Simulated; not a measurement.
NMR crystallography of IrO2: given against relaxed positions

Start: a structure deposited in the COD.

```cif
data_IrO2
_symmetry_space_group_name_H-M 'P4_2/mnm'
_symmetry_Int_Tables_number 136
_cell_length_a 4.4990
_cell_length_b 4.4990
_cell_length_c 3.1460
_cell_angle_alpha 90.000
_cell_angle_beta 90.000
_cell_angle_gamma 90.000
loop_
_atom_site_label
_atom_site_type_symbol
_atom_site_symmetry_multiplicity
_atom_site_Wyckoff_symbol
_atom_site_fract_x
_atom_site_fract_y
_atom_site_fract_z
Ir Ir 2 a 0.0000 0.0000 0.0000
O O 4 f 0.3110 0.3110 0.0000
```

One atom of each set is listed.

The numbers come from a DFT calculation (PBE, plane waves and PAW, scalar-relativistic, collinear spin, 420 eV cutoff, Γ-centred 10×10×15 k-points, Fermi–Dirac smearing 0.05 eV). Start moments as typed (μB): 1 on each Ir, none on the rest.

The largest force at the start is 0.62 eV/Å. Relaxing the ions at fixed cell moves them by 0.020 Å at most (atom 3, O) and 0.016 Å rms. End positions:

Ir (0.0000, 0.0000, 0.0000)
O (0.3079, 0.3079, 0.0000)

```tsv
site	moved (Å)	first shell before	first shell after	V_zz before (10²¹ V/m²)	η before
Ir	0.000	6 O at 1.98 Å	6 O at 1.96–1.99 Å	-15.66	0.13
O	0.020	3 Ir at 1.98 Å	3 Ir at 1.96–1.99 Å	-9.61	0.20
```

(1) How do the gradients change?

Results:

(1) 

```json
{"site": "Ir", "V_zz after": "-12.90", "η after": "0.54", "change of V_zz": "+2.76"}
{"site": "O", "V_zz after": "-9.68", "η after": "0.20", "change of V_zz": "-0.07"}
```

The largest change of V_zz is on Ir, from -15.66 to -12.90. In per cent, |V_zz| changes by -18 on Ir, +1 on O (all sites that start above 2). On Ir V_xx and V_yy change places (or their axes turn by over 50°), so the two values of η hide a larger change.

With no gap above 0.1 eV, as in a metal, the gradients can converge slowly in k. Spin–orbit coupling is left out, which by the program's warning shifts gradients at and beside heavy atoms such as Ir by some per cent, and by up to a factor of two. Semilocal functionals can leave a metal where correlation in the d or f shell opens a gap in the real compound, and that would change the values at and beside Ir. The start moments die out, and the run ends without spin.
Before: At this cell the PBE pressure is 8 GPa (principal stresses up to 13 GPa in size), so with PBE the cell would grow if it were relaxed. The entry's cell may itself be off.
After: At this cell the PBE pressure is 7 GPa, so with PBE the cell would grow if it were relaxed.

Of two timed runs behind this (inputs of 6 atoms), the shorter needed 28 s of wall time and the longer 55 s, on one thread of Intel Xeon 6975P-C (Granite Rapids). Launch command: `dft run input.yaml --threads 1 --pin off --max-ram 3072MiB --backend cpu --events-out ev --progress --plain --runs-dir out`. The hosts were shared, and the program was a development build.
